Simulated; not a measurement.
Computed properties of BaCd

```xyz
2
Lattice="4.2520 0.0000 0.0000 0.0000 4.2520 0.0000 0.0000 0.0000 4.2520" Properties=species:S:1:pos:R:3 pbc="T T T"
Ba    0.0000    0.0000    0.0000
Cd    2.1260    2.1260    2.1260
```

Atom numbers follow the list: Ba1, Cd2.

Structure from Materials Project entry mp-527 (possibly hypothetical), not relaxed further.

Spin–orbit coupling is left out, though it moves levels of the heavy atoms by tenths of an eV or more.

Methods: DFT, PBEsol, all-electron LAPW, scalar-relativistic; DFT, PBEsol, PAW with the program's default frozen-core files, scalar-relativistic.

For LAPW: a Γ-centred 9×9×9 k mesh, Fermi–Dirac smearing of 0.08 eV, basis error target 1 meV/atom, no spin polarisation. PAW takes a cutoff of 420 eV at this cell (files made with PBE, cores remade for this functional). The runs share mesh, smearing and spin set-up. Values come from LAPW unless marked.

```
Pressure at this cell : -15.5 kbar
Volume per atom       : 38.44 Å³
```

Q: Give the computed value. Band gap.

A: none: bands cross the Fermi level, a metal.

Q: Give the computed value. Bader charges (from the PAW run).

A: Ba1 +0.97, Cd2 -0.97 e.

Q: Give the computed value. Density of states at the Fermi level (0.2 eV bin).

A: 1.38 states/eV per cell.

Q: Predict this quantity. Löwdin charges (with 1.15 e of the cell spilling out of the atomic basis, so their sizes and signs hang on that basis).

A: Ba1 0.82, Cd2 0.32 e.

Timing: of two timed runs behind this (inputs of 2 atoms), the shorter took 14 s of wall time and the longer 15 s, on one thread (processor not recorded). Launch command: `dft run input.yaml --threads 1 --pin off --max-ram 2048MiB --backend cpu --events-out ev --progress --plain --runs-dir out`. The program was a development build.
